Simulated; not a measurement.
Input, command and steps of a relaxation.

```yaml
crystal:
  lattice:
    - [3.496193595, -3.9840488677, 0.0040792037]
    - [3.496193595, 3.9840488677, 0.0040792037]
    - [-2.8062292417, 0.0, 6.9666607758]
  atoms:
    - { symbol: Mn, position: [0.0, 0.5, 0.0], spin: 3.72 }
    - { symbol: Mn, position: [0.5, 0.0, 0.5], spin: 3.72 }
    - { symbol: H, position: [0.1163638043, 0.0528539994, 0.200935151] }
    - { symbol: H, position: [0.9471460006, 0.8836361957, 0.299064849] }
    - { symbol: H, position: [0.8836361957, 0.9471460006, 0.799064849] }
    - { symbol: H, position: [0.0528539994, 0.1163638043, 0.700935151] }
    - { symbol: As, position: [0.5695508587, 0.4304491413, 0.25] }
    - { symbol: As, position: [0.4304491413, 0.5695508587, 0.75] }
    - { symbol: O, position: [0.2869066794, 0.6691411309, 0.9273688934] }
    - { symbol: O, position: [0.3308588691, 0.7130933206, 0.5726311066] }
    - { symbol: O, position: [0.7130933206, 0.3308588691, 0.0726311066] }
    - { symbol: O, position: [0.6691411309, 0.2869066794, 0.4273688934] }
    - { symbol: O, position: [0.3308008169, 0.2311459219, 0.6560535541] }
    - { symbol: O, position: [0.7688540781, 0.6691991831, 0.8439464459] }
    - { symbol: O, position: [0.6691991831, 0.7688540781, 0.3439464459] }
    - { symbol: O, position: [0.2311459219, 0.3308008169, 0.1560535541] }
    - { symbol: O, position: [0.1063815005, 0.8936184995, 0.25] }
    - { symbol: O, position: [0.8936184995, 0.1063815005, 0.75] }
basis:
  ecutwfc: 420
kpoints:
  mp_grid: { grid: [6, 6, 4] }
hamiltonian:
  xc: pbe
  dispersion: d3bj
  hubbard: { sites: [{ species: Mn, l: d, u_eff: 3.9 }] }
scf:
  occupations: { method: gaussian, width: 0.02 }
output:
  forces: true
  stress: true
  eigenvalues: true
  populations: true
  write_density: true
  write_potential: true
  elf: true
  volumetric_format: npy
magnetization:
  spin_polarized: true
relax:
  adjacent_minimum: "off"
  f_tol: 0.02
  max_steps: 70
  cell: { stress_tol: 0.1 }
```

```bash
dft run input.yaml --threads 4 --pin off --max-ram 9216MiB --backend cpu --events-out ev --progress --plain --runs-dir out
```

These are results of DFT PBE+U+D3(BJ), scalar-relativistic, plane waves, PAW, not measurements.

Of 3 frames 3 are shown, positions in Å and forces in eV/Å; the SCF threshold varies from step to step. Steps run on the plane waves of an earlier cell, with a Pulay correction in the pressure. The basis is chosen afresh for the last frame, the zero of the energies, and can be on the way; energy and pressure step there, also at an unchanged geometry.

```xyz
18
Lattice="3.4962 -3.9840 0.0041 3.4962 3.9840 0.0041 -2.8062 0.0000 6.9667" Properties=species:S:1:pos:R:3:forces:R:3 pbc="T T T" step=1 free_energy_over_end_meV_per_atom=0.01 pressure_GPa=0.09
Mn    1.7481    1.9920    0.0020    0.0000    0.0000    0.0000
Mn    0.3450   -1.9920    3.4854    0.0000    0.0000    0.0000
H     0.0277   -0.2530    1.4005    0.0130    0.0110   -0.0040
H     5.5615   -0.2530    2.0910   -0.0130    0.0110    0.0040
H     4.1584    0.2530    5.5743   -0.0130   -0.0110    0.0040
H    -1.3754    0.2530    4.8839    0.0130   -0.0110   -0.0040
As    2.7946   -0.5542    1.7457    0.0000   -0.0060    0.0000
As    1.3915    0.5542    5.2291    0.0000    0.0060    0.0000
O     0.7401    1.5228    6.4646    0.0000    0.0000    0.0050
O     2.0429    1.5228    3.9936    0.0000    0.0000   -0.0050
O     3.4460   -1.5228    0.5103    0.0000    0.0000   -0.0050
O     2.1432   -1.5228    2.9812    0.0000    0.0000    0.0050
O     0.1236   -0.3970    4.5728    0.0070    0.0020    0.0040
O     2.6594   -0.3970    5.8854   -0.0070    0.0020   -0.0040
O     4.0625    0.3970    2.4020   -0.0070   -0.0020   -0.0040
O     1.5268    0.3970    1.0895    0.0070   -0.0020    0.0040
O     2.7946    3.1364    1.7457    0.0000   -0.0170    0.0000
O     1.3915   -3.1364    5.2291    0.0000    0.0170    0.0000
18
Lattice="3.4964 -3.9835 0.0051 3.4964 3.9835 0.0051 -2.8043 0.0000 6.9738" Properties=species:S:1:pos:R:3:forces:R:3 pbc="T T T" step=2 free_energy_over_end_meV_per_atom=0.06 pressure_GPa=0.01
Mn    1.7482    1.9918    0.0026    0.0000    0.0000    0.0000
Mn    0.3460   -1.9918    3.4894    0.0000    0.0000    0.0000
H     0.0288   -0.2531    1.4031    0.0040    0.0040   -0.0020
H     5.5617   -0.2531    2.0941   -0.0040    0.0040    0.0020
H     4.1596    0.2531    5.5809   -0.0040   -0.0040    0.0020
H    -1.3733    0.2531    4.8900    0.0040   -0.0040   -0.0020
As    2.7953   -0.5542    1.7486    0.0000   -0.0010    0.0000
As    1.3931    0.5542    5.2355    0.0000    0.0010    0.0000
O     0.7419    1.5225    6.4714   -0.0010    0.0000    0.0030
O     2.0444    1.5225    3.9995    0.0010    0.0000   -0.0030
O     3.4465   -1.5225    0.5127    0.0010    0.0000   -0.0030
O     2.1440   -1.5225    2.9845   -0.0010    0.0000    0.0030
O     0.1258   -0.3974    4.5787    0.0030    0.0020    0.0020
O     2.6605   -0.3974    5.8922   -0.0030    0.0020   -0.0020
O     4.0627    0.3974    2.4053   -0.0030   -0.0020   -0.0020
O     1.5279    0.3974    1.0918    0.0030   -0.0020    0.0020
O     2.7953    3.1356    1.7486    0.0000   -0.0050    0.0000
O     1.3931   -3.1356    5.2355    0.0000    0.0050    0.0000
18
Lattice="3.4964 -3.9835 0.0051 3.4964 3.9835 0.0051 -2.8043 0.0000 6.9738" Properties=species:S:1:pos:R:3:forces:R:3 pbc="T T T" step=3 free_energy_over_end_meV_per_atom=0.00 pressure_GPa=0.02
Mn    1.7482    1.9918    0.0026    0.0000    0.0000    0.0000
Mn    0.3460   -1.9918    3.4894    0.0000    0.0000    0.0000
H     0.0288   -0.2531    1.4031    0.0040    0.0040   -0.0020
H     5.5617   -0.2531    2.0941   -0.0040    0.0040    0.0020
H     4.1596    0.2531    5.5809   -0.0040   -0.0040    0.0020
H    -1.3733    0.2531    4.8900    0.0040   -0.0040   -0.0020
As    2.7953   -0.5542    1.7486    0.0000   -0.0010    0.0000
As    1.3931    0.5542    5.2355    0.0000    0.0010    0.0000
O     0.7419    1.5225    6.4714   -0.0010    0.0000    0.0030
O     2.0444    1.5225    3.9995    0.0010    0.0000   -0.0030
O     3.4465   -1.5225    0.5127    0.0010    0.0000   -0.0030
O     2.1440   -1.5225    2.9845   -0.0010    0.0000    0.0030
O     0.1258   -0.3974    4.5787    0.0030    0.0020    0.0020
O     2.6605   -0.3974    5.8922   -0.0030    0.0020   -0.0020
O     4.0627    0.3974    2.4053   -0.0030   -0.0020   -0.0020
O     1.5279    0.3974    1.0918    0.0030   -0.0020    0.0020
O     2.7953    3.1356    1.7486    0.0000   -0.0050    0.0000
O     1.3931   -3.1356    5.2355    0.0000    0.0050    0.0000
```

The run took 110 s on 4 threads of Arm Neoverse V1 (shared host), peak memory 1.7 GiB.

The state reached may not be the lowest one. Moments started parallel, and an antiferromagnetic order may lie lower.